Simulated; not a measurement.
## NaAg3: what symmetry allows forces and stress to be

```
CELL_PARAMETERS angstrom
4.30030 0.00000 0.00000
0.00000 4.30837 -0.04244
0.00000 -0.04244 4.25425
ATOMIC_POSITIONS crystal
Na 0.00000 0.00026 0.97599
Ag 0.00000 0.47991 0.52152
Ag 0.50000 0.02655 0.50475
Ag 0.50000 0.49328 0.99775
```

Method: DFT PBE, scalar-relativistic, plane waves, PAW.

Plane waves to 420 eV, a k mesh through Γ of 10×10×10 on the computed 4-atom cell and Gaussian smearing (0.10 eV); no spin polarisation.

This distorted cell has space group Pm, with 2 operations.

Without a calculation: in which directions can each atom feel a force?

A force must be left unchanged by every operation that keeps its atom in place, so it lies in the space that those operations leave fixed. Atoms that the group maps onto each other feel forces of one size.
```
atom site symmetry operations at the site equivalent to atom allowed force (Cartesian)
 Na1              m                       2                   1  in the plane normal to (1.00, 0.00, 0.00)
 Ag2              m                       2                   2  in the plane normal to (1.00, 0.00, 0.00)
 Ag3              m                       2                   3  in the plane normal to (1.00, 0.00, 0.00)
 Ag4              m                       2                   4  in the plane normal to (1.00, 0.00, 0.00)
```

That leaves 8 independent force components of 12, tied by 2 conditions that the forces sum to zero, so 6 remain. A relaxation in this cell that keeps the symmetry moves the atoms in these directions alone.

And the stress tensor?

It must be invariant under the point group, which leaves 4 independent components: xz, xy vanish.

Do the computed values obey this?

Yes. Forces (eV/Å):
```
Na1  0.000 -0.192  0.459
Ag2  0.000  0.359 -0.428
Ag3  0.000 -0.383 -0.244
Ag4  0.000  0.216  0.213
```

Stress (GPa, compression positive, xx yy zz yz xz xy): -0.74 -0.63 -0.73 0.34 0.00 0.00. The program imposes the same operations on density, forces and stress, so this confirms the analysis and is no independent test of the calculation.

Run time: the PBE single point behind this (4 atoms in its input) took 32 s of wall time on one thread (processor not recorded). The program was a development build.
